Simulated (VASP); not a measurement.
A run of VASP 6.6.1 is set up as follows.

Contents of INCAR:

```
SYSTEM = NiHO2
PREC = Accurate
ENCUT = 520
EDIFF = 1E-7
ISMEAR = -1
SIGMA = 0.05
LREAL = .FALSE.
LASPH = .TRUE.
NELM = 100
ALGO = Normal
ISIF = 2
LWAVE = .FALSE.
LCHARG = .TRUE.
ISPIN = 2
MAGMOM = 1 0 0 0
LORBIT = 11
LMAXMIX = 4
GGA = PE
LELF = .TRUE.
LVHAR = .TRUE.
NBANDS = 24
```

File KPOINTS:

```
regular mesh
0
G
  11 11 6
  0 0 0
```

The input POSCAR:

```
NiHO2
1.0
    2.6758850000     -1.4262530000      0.0000000000
    2.6758850000      1.4262530000      0.0000000000
   -1.1354680000      0.0000000000      4.4048210000
Ni O H
1 2 1
Direct
    0.9977620000      0.9977620000      0.0024570000
    0.3953270000      0.3953270000      0.2245130000
    0.5987040000      0.5987040000      0.7744380000
    0.5082070000      0.5082070000      0.5318420000
```

Potentials or basis: VASP PAW PBE potentials, release 64 (Ni, O, H).

Command:

```console
$ cat potpaw_PBE.64/Ni/POTCAR potpaw_PBE.64/O/POTCAR potpaw_PBE.64/H/POTCAR > POTCAR
$ mpirun -np 1 vasp_std > vasp.out
```

Q: Estimate the site moments.

A: Ni +0.77; O +0.11, +0.08; H +0.01 μB.

Q: What does it give for the largest force?

A: 0.292 eV/Å.

Q: What does it give for the pressure?

A: -1.5 GPa.

Forces on the atoms (eV/Å):
```
Ni   0.013  0.000  0.092
O    0.005  0.000 -0.292
O   -0.046  0.000  0.166
H    0.027  0.000  0.033
```

Caveat: a cell with one magnetic atom can't hold antiferromagnetic order, which such compounds often take.

The PBE single point behind this (4 atoms in its input) needed 3.1 min of wall time on one MPI rank of Intel Xeon Platinum 8488C (Sapphire Rapids). The host was shared with other jobs.
